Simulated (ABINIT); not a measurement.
A run of ABINIT 10.8.3 (patched build):

Contents of run.abi:

```
# Datasets
ndtset 2

# Pseudopotentials
pp_dirpath "./"
pseudos "Hg.LDA_PW-JTH.xml, Pr.LDA_PW-JTH.xml"

# Structure
acell 3*1.0 Angstrom
rprim
     3.7167408300     0.0000000000     0.0000000000
     0.0000000000     3.7167408300     0.0000000000
     0.0000000000     0.0000000000     3.7167408300
ntypat 2
znucl 80 59
natom 2
typat 1 2
chkprim 0
chksymtnons 0
tolsym 1.0e-6
xred
            0.0            0.0            0.0
            1/2            1/2            1/2

# Plane-wave basis
ecut 20.0
pawecutdg 40.0
ecutsm 0.5

# k points
ngkpt 8 8 8
nshiftk 1
shiftk 0.0 0.0 0.0

# Exchange and correlation
ixc 7

# Bands and occupations
nband 24
occopt 4
tsmear 0.2 eV

# Spin
nsppol 2
spinat
     0.0000000000     0.0000000000     0.0000000000
     0.0000000000     0.0000000000     2.0000000000

# DFT+U
usepawu 4
lpawu -1 3
upawu 0.0 8.0 eV
jpawu 0.0 0.7 eV
dmatpuopt 3

# SCF cycle
nstep 80

# Output
prteig 0
prtebands 0
prtwf 0
prtden 0
prtpot 0

# Dataset 1: ground state
kptopt1 1
tolvrs1 1.0e-11
prtwf1 1
tolwfr1 1.0e-14
nbdbuf1 4
nline1 6

# Dataset 2: response at q = 0 to atomic displacements
rfphon2 1
rfatpol2 1 2
rfdir2 1 1 1
getwfk2 1
kptopt2 2
nqpt2 1
qpt2 0.0 0.0 0.0
tolvrs2 1.0e-11
```

The input mrgddb.in:

```
merged_DDB
PrHg
2
runo_DS1_DDB
runo_DS2_DDB
```

anaddb.abi

```
ddb_filepath "merged_DDB"
output_file "anaddb.abo"
outdata_prefix "ana"
asr 1
chneut 0
dipdip 0
dieflag 0
enunit 0
eivec 1
nph1l 1
qph1l 0.0 0.0 0.0 1.0
```

Potentials or basis: JTH PAW LDA v2.0.

Run with:

```sh
$ abinit run.abi > log 2>&1
$ mrgddb < mrgddb.in > mrgddb.log 2>&1
$ anaddb anaddb.abi > anaddb.log 2>&1
```

Hardware: 1 thread of Intel(R) Xeon(R) 6975P-C (Granite Rapids) (shared host).

Estimate the wall time of this run.

Wall time 17 min on 1 thread of Intel(R) Xeon(R) 6975P-C (Granite Rapids), with other jobs on the host, peak memory 0.92 GiB. Counts: scf iterations 110, mpi ranks 1, k points 35, bands 24, plane waves 1498.
